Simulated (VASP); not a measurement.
Runs of VASP 6.6.1 on BiClO. The structure is tetragonal, space group P4/nmm (No. 129). Conventional cell: a = 3.886 Å, b = 3.886 Å, c = 7.349 Å, α = 90.00°, β = 90.00°, γ = 90.00°. Bi (site symmetry 4mm) has 4 O at 2.31 Å as nearest neighbours. Cl (site symmetry 4mm) is surrounded by 5 Bi at 3.06 to 3.50 Å and 4 O at 3.24 Å and 4 Cl at 3.50 Å. O (site symmetry -4m2) has 4 Bi at 2.31 Å as nearest neighbours. 

```tsv
task	level	spin	cell	k mesh	cutoff (eV)	gap on the mesh (eV)	pressure (GPa)	relaxed volume (Å³/atom)	largest force (eV/Å)
band structure	BLYP	off	as given	7 × 7 × 4	520	2.73	8.8	-	0.66
relaxation of cell and atoms	rev-vdW-DF2	off	relaxed	7 × 7 × 4	600	2.60	0.0	18.82	0.01
relaxation of cell and atoms	optB88-vdW	off	relaxed	7 × 7 × 4	600	2.65	0.1	19.01	0.02
band structure	RPBE	off	as given	7 × 7 × 4	520	(b)	-	-	-
relaxation of cell and atoms	optB86b-vdW	off	relaxed	7 × 7 × 4	600	(a)	0.0	(c)	0.01
band structure	PBEsol	SOC, no magnetisation	as given	5 × 5 × 3	520	-	0.2	-	0.24
band structure	revPBE	off	as given	7 × 7 × 4	520	2.70	-	-	-
```

Alike in all rows: potentials or basis VASP PAW PBE potentials, release 64 (Bi_d, Cl, O); smearing fermi-dirac 0.05 eV.

Question: Estimate the missing entries.

Answer: (a) 2.62; (b) 2.72; (c) 18.74.

Caveats: the PAW data sets were made with another functional, which shifts forces and pressure a little; spin-orbit coupling is left out, which as a rule narrows the gap of such compounds by several tenths of an eV (some runs); an odd mesh through Γ misses points on the zone boundary, where band edges often lie (some runs).

A k mesh can miss the band edges, and rows without SOC leave out spin-orbit coupling on Bi.

Runs at the PBE level aren't shown here.

Wall times with 6 atoms in the input: revPBE band structure, 4.2 min; BLYP band structure, 5.3 min; optB88-vdW cell relaxation, 6.9 min; RPBE band structure, 7.1 min; rev-vdW-DF2 cell relaxation, 7.2 min; optB86b-vdW cell relaxation, 8.3 min; PBEsol band structure with spin-orbit coupling, 16 min. They ran on one MPI rank of Intel Xeon Platinum 8488C (Sapphire Rapids) or Intel Xeon Platinum 8559C (Emerald Rapids). This isn't a like-for-like benchmark. The hosts were shared with other jobs, which can slow a run.
